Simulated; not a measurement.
# Hf2Ni (I4/mcm): reference runs

How does Hf2Ni come out in PBE? The cell is run as given and disturbed.

Program: an electronic-structure code. These are calculated values, not measurements. Logs are shortened: lines on timing, memory, paths and dates and some standing lists are left out, and cuts for length are marked.

## (1) The structure

It takes space group I4/mcm (No. 140, tetragonal). Conventional cell: a = 6.405 Å, b = 6.405 Å, c = 5.252 Å, α = 90.00°, β = 90.00°, γ = 90.00°. Around Hf (site symmetry m2m) lie 4 Ni at 2.73 Å and 3 Hf at 2.95 to 3.06 Å. Ni (site symmetry 422) has 2 Ni at 2.63 Å and 8 Hf at 2.73 Å as nearest neighbours.

## (2) Single point, PBE, collinear spin, ferromagnetic start

input.yaml

```yaml
crystal:
  lattice:
    - [-3.2025, 3.2025, 2.626]
    - [3.2025, -3.2025, 2.626]
    - [3.2025, 3.2025, -2.626]
  atoms:
    - { symbol: Hf, position: [0.837, 0.663, 0.5] }
    - { symbol: Hf, position: [0.337, 0.837, 0.174] }
    - { symbol: Hf, position: [0.163, 0.337, 0.5] }
    - { symbol: Hf, position: [0.663, 0.163, 0.826] }
    - { symbol: Ni, position: [0.75, 0.75, 0.0], spin: 1.0 }
    - { symbol: Ni, position: [0.25, 0.25, 0.0], spin: 1.0 }
hamiltonian:
  xc: pbe
  pseudopotentials: { kind: paw }
magnetization:
  spin_polarized: true
kpoints:
  mp_grid: { grid: [7, 7, 7] }
scf:
  occupations: { method: fermi_dirac, width: 0.05 }
output:
  forces: true
  stress: true
  eigenvalues: true
```

Potentials or basis: built-in PAW.

Command:

```bash
> dft run input.yaml --threads 2 --pin off --max-ram 5120MiB --backend cpu --events-out ev --progress --plain --runs-dir out
```

Output:

```text
Warning: RAYON_NUM_THREADS=2 ignored (pool sized by the plan → 2); use --threads N
Engine: dft, aarch64-unknown-linux-gnu
Pseudopotentials: kind: paw
Pseudopotential: Hf, paw, valence charge 26, recommended cutoff 420 eV (normal), Hf.paw
Pseudopotential: Ni, paw, valence charge 18, recommended cutoff 420 eV (normal), Ni.paw
Functional definition: PBE
  parameter kappa = 0.804
  parameter beta = 0.06672455060314922
  exchange = pbe_x(kappa = kappa, mu = beta*pi^2/3)
  correlation = pbe_c(beta = beta)
Crystal: 6 atoms, lattice volume = 107.729 Å³
Basis set: ecut = 420 eV, 2137 PW (Γ), exchange–correlation on 72×72×72 points (8 copies of the dense FFT grid, shifted against one another)
Bands: 86, of which v1, the nominal top of the filled ones, is band 70 counted from 1 (69 counted from 0)
Symmetry: 16 space group operations
Space group: I4/mcm (ITA 140), of the structure as read, at distance tolerance 4.8e-5 Å
Magnetic group: BNS 140.541 (UNI 1201), of the structure as read, at distance tolerance 4.8e-5 Å
k-points: 40 of 343
Non-local potential: Hf, projectors of the file, l = 0: 3, l = 1: 2, l = 2: 2, l = 3: 3
Non-local potential: Ni, projectors of the file, l = 0: 3, l = 1: 2, l = 2: 3, l = 3: 1
PAW form: soft (Blöchl's): semilocal exchange-correlation on the pseudo side does not see the compensation charge
PAW one-centre angular grid: Hf, 590 points (default); XC on 64 Gauss nodes
PAW one-centre angular grid: Ni, 590 points (default); XC on 64 Gauss nodes
Initial density: superposition of atomic densities (chi_scale 0.1, normalization cell, long waves kept (reshape's long-wave potential 0.00 eV rms))
Starting moments: Σ|m| = 2 μB on 2 of 6 sites
Initial wavefunctions: pseudopotential atomic-orbital guess
Functional: x = pbe(κ = 0.804, μ = 0.2195149727645171), c = pbe(β = 0.06672455060314922)
SCF iter   1: F=—  HF=-74570.628453 eV  |F-HF|=—  |Δ(HF+E_count)|=         —  Δρ=1.31e-1 (↑1.31e-1 ↓3.77e-2)  dr2=2.49e1  dr2_m=2.34e0  M=0.354 μB ∫|m|=0.557 μB  β_m=0.30  ethr=3.10e-3  ⟨swp⟩=4.5  Hψ=19781  notcnv=0  defer=22
Mixer restart at iter 1: flushing history
preconditioner: auto → Kerker (q_TF=auto, 2.850 Å⁻¹)  [metal: Δε(μ)=0.008 eV  Ē_g=15.893 eV  σ=0.050 eV  W_gap=0.04  n_scr=46 (ndim 8)  ℏωp=38.5 eV  f_vac=0.000  D(μ)=6.75/eV (n_scr^D=70)]
spin=Collinear: Kerker preconditioning applied to the charge; magnetization (m = ρ↑ − ρ↓) channel mixes plain (no charge-response kernel on spin).
[... 12 lines left out ...]
SCF iter  14: F=-74566.909580 eV  HF=-74566.909580 eV  |F-HF|=3.67e-9  |Δ(HF+E_count)|=   2.59e-9  Δρ=1.11e-6 (↑9.44e-7 ↓1.11e-6)  dr2=3.81e-9  dr2_m=2.14e-11  M=-0.000 μB ∫|m|=0.000 μB  ethr=5.93e-12  ⟨swp⟩=8.2  Hψ=24539  notcnv=0
SCF 1 converged in 14 iterations: F = -74566.909580 eV  dr2 = 3.81e-9
WARN: the starting moments were not kept: the SCF closed with an absolute magnetisation of 2.9e-5 μB, where they sum to 2 μB in size (2 sites). That is at most 0.1 of that sum. Measured as dr2_m measures the in/out step, that magnetisation stands 6.3e-11 eV from none, at or under the dr2_threshold of 1.0e-7 eV: it is no larger than a step whose dr2_m would equal this threshold. The system may hold no moment; this SCF shows only that its start led to no more than that. To try another start: raise the starting moments (crystal.atoms[].spin, magnetization.per_species, magnetization.initial_magnetization, or on a non-collinear deck that types none of these the spinor_matrix: blocks that start its atoms; where the total moment is fixed, keep their sum and leave initial_magnetization as it is; typed ones take the place of any that the run laid by itself, positive ones on a crystal's lanthanoids without a Hubbard term where scf.initial_density.shell_occupations: [] is typed) or, if the notice of its spin-set hold's release reads "site moments contracting" or "site moments show no strong build", lengthen the hold (scf.mixing.spin_hold: { on: { confirm: 4 } }). Each may lead to a state that holds a moment. A second SCF, from the converged charge density, with the starting moments and any scf.initial_density.shell_occupations laid on it anew, would have followed, and was not run: the deck does not ask for one (magnetization.retry_lost_moments is false, the default). To let it run, set magnetization.retry_lost_moments: true and run the deck again, where that key's refused combinations let it; where memory then withholds it, that run's warning says so.
SCF converged after 14 iterations
Magnetization: -0.0000 μB (70.0000 up, 70.0000 down)
Absolute magnetization: 0.0000 μB (∫|ρ↑−ρ↓|, with the PAW one-centre terms)
Spin contamination: 0.0000 ħ² per cell (⟨S²⟩ above its minimum at these occupations)
Per-site moments (μB) at R_I (Å): [(-2.4965494815054758e-6, 1.127642054869436), (-2.496549481426485e-6, 1.1276420548694361), (-2.49654948148461e-6, 1.1276420548694361), (-2.4965494812738317e-6, 1.1276420548694357), (1.819757123489611e-6, 1.0832249999999997), (1.8197571239598469e-6, 1.0832249999999997)]
Free energy (F): -74566.909580 eV
Harris-Foulkes:  -74566.909580 eV  (|F-HF|=3.67e-9)
Internal energy: -74566.860300 eV  (E = F + TS)
E sigma→0 (E₀):  -74566.884940 eV
Entropy (-TS):   -0.049280 eV (-8.213 meV/atom)
Fermi energy:    20.029651 eV
--- Per-component energies (eV) ---
  E_band       = -318.892977
  E_kinetic    = 2265.058037
  E_local      = -26934.975034  (includes V_loc(G=0)·N_el)
  E_nonlocal   = -3711.698491
  E_hartree    = 12353.689066
  E_xc         = -1372.336373
  E_vxc        = -1286.589156  (∫ρ·V_xc dr)
  E_paw        = -30967.919670  (= ΣΔE_a)
  E_vpaw       = 4641.937860  (= ΣTr[D̂ρ^β])
  E_aug_tail   = 0.001026  (compensation charges beyond the density's cutoff)
  E_ewald      = -26198.678860
  E_smearing   = -0.049280  (= −TS)
  E_closure    = -0.000000  (closes the sum)
  Σ components = -74566.909580   (vs F -74566.909580, Δ=0.00e0)
--- Forces (eV/Å), atoms counted from 1 ---
  atom   1  Hf     0.09958474    -0.09958474     0.00000000
  atom   2  Hf    -0.09958474    -0.09958474     0.00000000
  atom   3  Hf    -0.09958474     0.09958474     0.00000000
  atom   4  Hf     0.09958474     0.09958474     0.00000000
  atom   5  Ni    -0.00000000    -0.00000000     0.00000000
  atom   6  Ni     0.00000000    -0.00000000     0.00000000
  max |Σ_I F_I| component: 3.47e-17 eV/Å
--- Stress (GPa, compression-positive) ---
        0.947852       0.000000      -0.000000
        0.000000       0.947852       0.000000
        0.000000       0.000000      -0.224017
  P = ⅓ Tr σ = 0.5572 GPa (5.572 kbar)
--- Band table (eV; the first three rows and the last of 80) ---
  k-point 0 ↑: bands = ["-83.3920", "-83.3867", "-43.8504", "-43.7866", "-43.7619", "-43.7619", "-43.7558", "-43.7558", "-41.5296", "-41.4946", "-41.4555", "-41.4555", "-10.4816", "-10.3978", "-10.3342", "-10.3342", "-10.2776", "-10.2776", "-10.1633", "-10.0895", "-10.0759", "-9.8848", "-9.8848", "-9.8466", "8.4966", "8.5016", "8.5025", "8.5091", "8.5146", "8.5188", "8.5188", "8.5269", "8.5353", "8.5407", "8.5422", "8.5422", "8.5422", "8.5424", "8.5424", "8.5459", "8.5459", "8.5536", "8.5536", "8.5552", "8.5585", "8.5618", "8.5644", "8.5648", "8.5716", "8.5716", "8.5770", "8.5770", "12.3144", "16.3296", "16.3732", "16.6989", "16.6989", "17.2446", "17.7039", "17.7996", "17.8445", "18.4224", "18.4224", "18.5923", "19.1667", "19.1667", "19.2169", "19.7725", "19.7725", "20.0724", "20.1555", "20.2653", "20.2653", "20.4546", "22.0889", "22.1176", "22.2780", "22.9244", "22.9244", "24.8224", "25.2616", "25.2616", "25.7650", "25.9216", "27.5351", "27.8947"]
  k-point 1 ↑: bands = ["-83.3920", "-83.3867", "-43.8505", "-43.7866", "-43.7621", "-43.7619", "-43.7558", "-43.7558", "-41.5268", "-41.4943", "-41.4582", "-41.4554", "-10.4667", "-10.4194", "-10.3552", "-10.3350", "-10.2748", "-10.2432", "-10.1526", "-10.0890", "-10.0622", "-9.9160", "-9.8856", "-9.8523", "8.4973", "8.5029", "8.5038", "8.5098", "8.5128", "8.5182", "8.5212", "8.5270", "8.5326", "8.5353", "8.5415", "8.5432", "8.5436", "8.5450", "8.5453", "8.5455", "8.5457", "8.5540", "8.5560", "8.5563", "8.5577", "8.5609", "8.5639", "8.5653", "8.5697", "8.5716", "8.5746", "8.5777", "12.5288", "16.2211", "16.4195", "16.7684", "16.7855", "17.1052", "17.6504", "17.7015", "17.7826", "18.3909", "18.4322", "18.4774", "18.9707", "19.2005", "19.3233", "19.5327", "19.9083", "19.9788", "20.1272", "20.2722", "20.2830", "20.5358", "22.1619", "22.2991", "22.4576", "22.7929", "22.8129", "24.9088", "24.9361", "25.4898", "25.8472", "26.4159", "27.0227", "27.1430"]
  k-point 2 ↑: bands = ["-83.3920", "-83.3867", "-43.8506", "-43.7866", "-43.7627", "-43.7618", "-43.7558", "-43.7557", "-41.5200", "-41.4930", "-41.4658", "-41.4553", "-10.4470", "-10.4171", "-10.3927", "-10.3367", "-10.2607", "-10.2023", "-10.1463", "-10.1067", "-10.0052", "-9.9866", "-9.8887", "-9.8702", "8.4983", "8.5036", "8.5071", "8.5135", "8.5149", "8.5151", "8.5218", "8.5268", "8.5288", "8.5326", "8.5418", "8.5446", "8.5450", "8.5453", "8.5468", "8.5477", "8.5477", "8.5539", "8.5548", "8.5560", "8.5580", "8.5604", "8.5617", "8.5664", "8.5679", "8.5691", "8.5716", "8.5790", "13.1382", "15.9344", "16.6431", "16.6794", "16.7683", "16.9875", "17.3335", "17.7316", "17.7534", "17.8715", "18.4504", "18.5293", "18.8596", "19.1569", "19.1919", "19.5558", "19.7458", "19.8613", "20.2640", "20.3085", "20.3385", "20.5378", "22.3320", "22.5232", "22.6210", "22.7663", "22.9701", "24.4462", "25.1680", "25.7058", "26.0234", "26.1078", "26.6977", "26.8530"]
  k-point 39 ↓: bands = ["-83.3920", "-83.3867", "-43.8511", "-43.7866", "-43.7629", "-43.7629", "-43.7557", "-43.7557", "-41.4924", "-41.4873", "-41.4760", "-41.4759", "-10.5337", "-10.4795", "-10.3438", "-10.2529", "-10.2277", "-10.1852", "-10.1497", "-10.0428", "-10.0103", "-10.0075", "-9.9272", "-9.9165", "8.5103", "8.5120", "8.5165", "8.5170", "8.5204", "8.5232", "8.5257", "8.5263", "8.5276", "8.5305", "8.5336", "8.5397", "8.5413", "8.5428", "8.5447", "8.5454", "8.5455", "8.5513", "8.5524", "8.5529", "8.5561", "8.5606", "8.5641", "8.5641", "8.5642", "8.5688", "8.5712", "8.5737", "15.2807", "16.1429", "16.1784", "16.4761", "16.6032", "17.2313", "17.3148", "17.5372", "17.5868", "17.6067", "17.6903", "17.8425", "18.4554", "18.4669", "19.2123", "19.4608", "19.5107", "19.6383", "20.0986", "20.8913", "20.9390", "21.5363", "21.6046", "22.0484", "22.8489", "23.3215", "23.5170", "23.7105", "24.6447", "24.8673", "25.3877", "25.4686", "25.4697", "25.7326"]
```

Wall time 35 s (2 threads of Arm Neoverse V2, shared host); peak memory 0.78 GiB.

Results:

| Item | Value |
| --- | --- |
| Free energy | -74566.9096 eV |
| Pressure | 0.6 GPa |
| Largest force | 0.141 eV/Å |
| Band gap on the k mesh | none (metal or under the smearing width) |
| Net moment | 0.00 μB per cell |
| Absolute moment | 0.00 μB per cell |

Forces in eV/Å, atoms in the order of the input:
```
Hf   0.100 -0.100  0.000
Hf  -0.100 -0.100  0.000
Hf  -0.100  0.100  0.000
Hf   0.100  0.100  0.000
Ni   0.000  0.000  0.000
Ni   0.000  0.000  0.000
```

Levels at points of the mesh, in eV from the Fermi level:
Spin up:
| k point | band 67 | band 68 | band 69 | band 70 | band 71 | band 72 | band 73 | band 74 |
| --- | --- | --- | --- | --- | --- | --- | --- | --- |
| (0.00, 0.00, 0.00) | -0.81 | -0.26 | -0.26 | 0.04 | 0.13 | 0.24 | 0.24 | 0.42 |
Spin down:
| k point | band 68 | band 69 | band 70 | band 71 | band 72 | band 73 |
| --- | --- | --- | --- | --- | --- | --- |
| (0.00, 0.00, 0.00) | -0.26 | -0.26 | 0.04 | 0.13 | 0.24 | 0.24 |

Caveat: the starting moments weren't kept. Spin-orbit coupling is left out, which matters for the levels of Hf.

## (3) Single point, PBE, collinear spin, ferromagnetic start (atoms moved at random, drawn with an rms of 0.05 Å)

input.yaml

```yaml
crystal:
  lattice:
    - [-3.2025, 3.2025, 2.626]
    - [3.2025, -3.2025, 2.626]
    - [3.2025, 3.2025, -2.626]
  atoms:
    - { symbol: Hf, position: [0.827096, 0.658714, 0.496043] }
    - { symbol: Hf, position: [0.333204, 0.831729, 0.164388] }
    - { symbol: Hf, position: [0.170387, 0.342568, 0.50697] }
    - { symbol: Hf, position: [0.67775, 0.182816, 0.843052] }
    - { symbol: Ni, position: [0.741856, 0.750007, -0.016415], spin: 1.0 }
    - { symbol: Ni, position: [0.253083, 0.251213, 0.004445], spin: 1.0 }
hamiltonian:
  xc: pbe
  pseudopotentials: { kind: paw }
magnetization:
  spin_polarized: true
kpoints:
  mp_grid: { grid: [7, 7, 7] }
scf:
  occupations: { method: fermi_dirac, width: 0.05 }
output:
  forces: true
  stress: true
  eigenvalues: true
```

Potentials or basis: built-in PAW.

Command:

```bash
> dft run input.yaml --threads 2 --pin off --max-ram 5120MiB --backend cpu --events-out ev --progress --plain --runs-dir out
```

Output:

```text
Warning: RAYON_NUM_THREADS=2 ignored (pool sized by the plan → 2); use --threads N
[... 88 lines left out ...]
  k-point 2 ↑: bands = ["-83.4208", "-83.4077", "-43.8723", "-43.8089", "-43.7980", "-43.7903", "-43.7845", "-43.7705", "-41.5255", "-41.5028", "-41.4719", "-41.4593", "-10.4609", "-10.4304", "-10.3812", "-10.3591", "-10.2724", "-10.1865", "-10.1588", "-10.1070", "-10.0384", "-9.9875", "-9.9054", "-9.8605", "8.4959", "8.4994", "8.5002", "8.5061", "8.5064", "8.5109", "8.5194", "8.5199", "8.5247", "8.5252", "8.5339", "8.5361", "8.5380", "8.5393", "8.5405", "8.5426", "8.5455", "8.5498", "8.5506", "8.5516", "8.5528", "8.5537", "8.5573", "8.5598", "8.5610", "8.5629", "8.5679", "8.5738", "13.1265", "15.9060", "16.5518", "16.6555", "16.7217", "16.9345", "17.2787", "17.6628", "17.6956", "17.8770", "18.3916", "18.4892", "18.8586", "19.1593", "19.2937", "19.6710", "19.7555", "19.8479", "20.2517", "20.3591", "20.4635", "20.5994", "22.2768", "22.3877", "22.6537", "22.7884", "22.9651", "24.3336", "25.1381", "25.7522", "25.9283", "25.9979", "26.6909", "26.8373"]
  k-point 171 ↓: bands = ["-83.4205", "-83.4081", "-43.8609", "-43.8196", "-43.7987", "-43.7898", "-43.7850", "-43.7707", "-41.5179", "-41.4943", "-41.4755", "-41.4716", "-10.4706", "-10.4585", "-10.4171", "-10.2600", "-10.2040", "-10.1897", "-10.1765", "-10.1095", "-10.0487", "-9.9749", "-9.9339", "-9.9099", "8.4980", "8.5005", "8.5068", "8.5104", "8.5135", "8.5147", "8.5205", "8.5229", "8.5243", "8.5265", "8.5293", "8.5314", "8.5324", "8.5344", "8.5400", "8.5426", "8.5462", "8.5498", "8.5500", "8.5516", "8.5523", "8.5545", "8.5564", "8.5592", "8.5602", "8.5628", "8.5638", "8.5716", "13.6738", "16.1569", "16.1772", "16.6035", "17.0265", "17.1786", "17.3705", "17.4383", "17.7160", "17.7996", "17.9847", "18.1106", "18.3375", "18.6079", "19.2675", "19.4835", "19.6680", "19.9824", "20.3884", "20.4648", "20.5831", "21.1517", "21.3392", "22.4905", "22.7016", "23.4123", "23.6881", "24.5603", "25.1254", "25.2337", "25.5094", "25.5908", "26.3483", "26.8137"]
```

It took 5 min on 2 threads of Arm Neoverse V2, shared host; peak memory 2.1 GiB.

What came out:

- Free energy: -74566.8431 eV
- Pressure: 1.3 GPa
- Largest force: 0.595 eV/Å
- Band gap on the k mesh: none (metal or under the smearing width)
- Net moment: 0.00 μB per cell
- Absolute moment: 0.00 μB per cell

Forces on the atoms (eV/Å):
```
Hf  -0.036  0.066  0.426
Hf   0.381  0.223  0.134
Hf  -0.151 -0.266 -0.235
Hf  -0.395 -0.309 -0.320
Ni   0.286  0.490 -0.022
Ni  -0.084 -0.203  0.017
```

Stress tensor (GPa, compression positive):
```
 1.18 -0.56  0.16
-0.56  1.07  0.42
 0.16  0.42  1.66
```

Levels at points of the mesh, in eV from the Fermi level:
Spin up:
```tsv
k point	band 67	band 68	band 69	band 70	band 71	band 72	band 73	band 74
(0.00, 0.00, 0.00)	-0.73	-0.24	-0.18	0.03	0.11	0.29	0.32	0.46
```
Spin down:
```tsv
k point	band 68	band 69	band 70	band 71	band 72	band 73
(0.00, 0.00, 0.00)	-0.24	-0.18	0.03	0.11	0.29	0.32
```

Caveat: the starting moments weren't kept. The run has no spin-orbit coupling, so splittings on Hf are missing.
